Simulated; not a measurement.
# Structure search for Sn2Ir

These are results of DFT PBE, scalar-relativistic, plane waves, PAW, not measurements. All cells share a 420 eV cutoff and Γ-centred k meshes spaced at most about 0.3 Å⁻¹ (about 0.25 or finer for metals, 2π included). No spin polarisation.

The zero of energy is the elements' standard structures at the same level; no fitted shifts are applied. The references include grey tin.

These are static total energies at zero pressure. Larger cells and other orderings weren't all tried, so the list isn't exhaustive. These runs have no spin–orbit coupling, which can matter for Ir.

Invented guesses and database cells were relaxed alike, and ends that match in structure were merged. ΔE counts from the first row. Coordination counts all near atoms (those within 1.25 times the shortest distance at each site; a plus sign parts nearer from farther groups). The ends were matched against large subsets of the Crystallography Open Database and the Materials Project, so a missing match doesn't prove that a structure is unreported.

```tsv
#	reached from	type and space group	atoms	Å³/atom	coordination	ΔE (meV/atom)	gap on mesh (eV)	in databases	checks
1	a cell as deposited in COD	fluorite, Fm-3m (No. 225)	3	22.2	Sn 4+6, Ir 8	0	0.00	COD	no imaginary mode on a 2×2×2 q mesh
2	anatase type (I4_1/amd)	anatase, I4_1/amd (No. 141)	6	28.7	Sn 3, Ir 6	227	0.00	no match	-
3	random cell	P4/mmm (No. 123)	3	22.8	Sn 4+6, Ir 8+2	394	0.00	no match	-
4	cuprite type (Pn-3m)	cuprite, Pn-3m (No. 224)	6	32.3	Sn 2, Ir 4	648	0.00	no match	-
5	random cell	beta-cristobalite, Fd-3m (No. 227)	6	63.2	Sn 2, Ir 4	690	0.00	no match	-
6	AlB2 type (P6/mmm)	P6/mmm (No. 191)	3	21.3	Sn 11, Ir 14	912	0.00	no match	-
```

The lowest: Space group Fm-3m (No. 225), cubic, a = 6.436 Å. Sn has 4 Ir at 2.79 Å and 6 Sn at 3.22 Å; Ir is surrounded by 8 Sn at 2.79 Å. Its energy over the elements is −0.27 eV/atom. It is a structure that the Crystallography Open Database (COD) lists.

```
Sn Ir
1.0
     0.00000    3.21796    3.21796
     3.21796    0.00000    3.21796
     3.21796    3.21796    0.00000
Sn Ir
2 1
Direct
  0.25000 0.25000 0.25000
  0.75000 0.75000 0.75000
  0.00000 0.00000 0.00000
```

The second: Space group I4_1/amd (No. 141), tetragonal, a = 5.068 Å, c = 13.392 Å. Sn is surrounded by 3 Ir at 2.61–2.74 Å; Ir is surrounded by 6 Sn at 2.61–2.74 Å. Counting all near atoms, the first has Sn 4+6, Ir 8 and the second has Sn 3, Ir 6. Shaken at random and relaxed again, row 1 came back. Shaken at random and relaxed again, row 3 came back. Cells without such a test can be saddle points. Some candidate types were left out of the draw beforehand, so a known form may be missing.
